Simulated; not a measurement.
# TaNi3: response to a shear that moves c along a

The task here is to estimate one member of a computed series from the others.

Method: DFT PBEsol, scalar-relativistic, plane waves, PAW.

2 further runs of the same task are left out: 2 set aside as unsound or not needed.

## The starting structure

The structure is tetragonal, space group I4/mmm (No. 139). The conventional cell has a = 3.589 Å, b = 3.589 Å, c = 7.391 Å, α = 90.00°, β = 90.00°, γ = 90.00°. Ta (site symmetry 4/mmm) is surrounded by 12 Ni at 2.54 to 2.58 Å. Ni (site symmetry -4m2) is surrounded by 8 Ni at 2.54 to 2.58 Å and 4 Ta at 2.58 Å. Around Ni (site symmetry 4/mmm) lie 4 Ta at 2.54 Å and 8 Ni at 2.58 Å.

Coordinates:

```
CELL_PARAMETERS angstrom
3.58906 0.00000 0.00000
0.00000 3.58906 0.00000
0.00000 0.00000 7.39144
ATOMIC_POSITIONS crystal
Ta 0.00000 0.00000 0.00000
Ta 0.50000 0.50000 0.50000
Ni 0.00000 0.50000 0.25000
Ni 0.50000 0.00000 0.25000
Ni 0.50000 0.50000 0.00000
Ni 0.50000 0.00000 0.75000
Ni 0.00000 0.50000 0.75000
Ni 0.00000 0.00000 0.50000
```

The first run:

input.yaml

```yaml
crystal:
  lattice:
    - [3.5890645106, 0.0, 0.0]
    - [0.0, 3.5890645106, 0.0]
    - [0.0, 0.0, 7.3914356996]
  atoms:
    - { symbol: Ta, position: [0.0, 0.0, 0.0] }
    - { symbol: Ta, position: [0.5, 0.5, 0.5] }
    - { symbol: Ni, position: [0.0, 0.5, 0.25] }
    - { symbol: Ni, position: [0.5, 0.0, 0.25] }
    - { symbol: Ni, position: [0.5, 0.5, 0.0] }
    - { symbol: Ni, position: [0.5, 0.0, 0.75] }
    - { symbol: Ni, position: [0.0, 0.5, 0.75] }
    - { symbol: Ni, position: [0.0, 0.0, 0.5] }
basis:
  ecutwfc: 420
kpoints:
  mp_grid: { grid: [10, 10, 6] }
hamiltonian:
  xc: pbesol
scf:
  occupations: { method: gaussian, width: 0.1 }
output:
  forces: true
  stress: true
  eigenvalues: true
```

On the command line:

```sh
dft run input.yaml --threads 1 --pin off --max-ram 2560MiB --backend cpu --events-out ev --progress --plain --runs-dir out
```

Among the steps run: Zero strain; The cell strained by +2.0 %; The cell strained by +4.0 %; The cell strained by +6.0 %; Strain +8.0 %; The cell strained by +12.0 %.

One of the session's tables, all rows but one given; the rest of the session is left out.

It belongs to the step «Energy and stress against strain (a metal throughout)». Lengths are those of the vectors of the cell that was run; stresses in GPa:

```
strain (%)  ΔE (meV/atom)  c (Å)
      +0.0            0.0  7.391
      +2.0            2.0  7.393
      +4.0            8.1  7.397
      +6.0              ?      ?
      +8.0           32.4  7.415
     +12.0           72.5  7.444
```

**Question.** Estimate the row for strain (%) = +6.0.

Worked estimate for «ΔE (meV/atom)». A straight line through the neighbours (4.0, 8.1) and (8.0, 32.4) gives 8.1 + (32.4 − 8.1) × (6.0 − 4.0) / (8.0 − 4.0) = 20.2; a parabola fitted to 4 rows on both sides gives 18.3.

**Answer.** ΔE (meV/atom): 18.2; c (Å): 7.405. In «ΔE (meV/atom)» the line misses by +2.0 and the parabola by +0.1.

ΔE is over the unstrained cell. Stress in GPa, positive in compression, on the Cartesian axes of the input. 

To keep in mind: Spin polarisation is off in the runs that give these values; a magnetic solution could lie lower. Warnings in the runs' records: stress scf threshold loose.

Wall times: PBEsol single point (8 atoms), 27 s on one thread of Arm Neoverse V2; PBEsol relaxation (5 runs, 8 atoms), 3.3 to 4.4 min each on one thread of Arm Neoverse V2; PBEsol cell relaxation (4 atoms), 3.5 min on one thread of Arm Neoverse V1. Each time covers all that its run computed. The hosts were shared with other jobs. The program was a development build.
